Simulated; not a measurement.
How the vibrations of YRh change with volume

These are results of DFT PBEsol, scalar-relativistic, plane waves, PAW, not measurements. Settings: 420 eV plane-wave cutoff, Γ-centred 12×12×12 mesh, Fermi-Dirac smearing of 0.15 eV. No spin polarisation. Phonons by linear response, acoustic sum rule imposed.

Equilibrium structure at this level:
```
Y Rh
1.0
     3.38446    0.00000    0.00000
     0.00000    3.38446    0.00000
     0.00000    0.00000    3.38446
Y Rh
1 1
Cartesian
  1.6922 1.6922 1.6922
  0.0000 0.0000 0.0000
```

In a metal, frequencies depend on the k mesh and the smearing, soft modes most.

Cells at 0.98 and 1.02 times the equilibrium volume were relaxed in shape and atoms as far as symmetry leaves them free; γ = −d ln ν / d ln V, modes matched by rank.

(1) Give the optical frequencies at Γ (cm⁻¹) at the three volumes and the mode Grüneisen parameters.

(2) What pressures hold the two strained cells, and what bulk modulus follows?

Results:

(1)
```
0.98 V    V  1.02 V     γ  degeneracy
   151  145     139  2.17           3
```

(2) 2.54 GPa at 0.98 V and -2.29 GPa at 1.02 V, so B = −dP/d ln V ≈ 121 GPa.

Wall times, where recorded: PBEsol single point (2 runs, 2 atoms), 2.5 to 3 s each; PBEsol cell relaxation (2 atoms), 11 s; PBEsol phonon run (3 runs), 30 to 31 s each. They ran on one thread of Arm Neoverse V2. The times give a sense of scale, and aren't a controlled comparison. The hosts were shared, so the times are rough. The program was a development build.
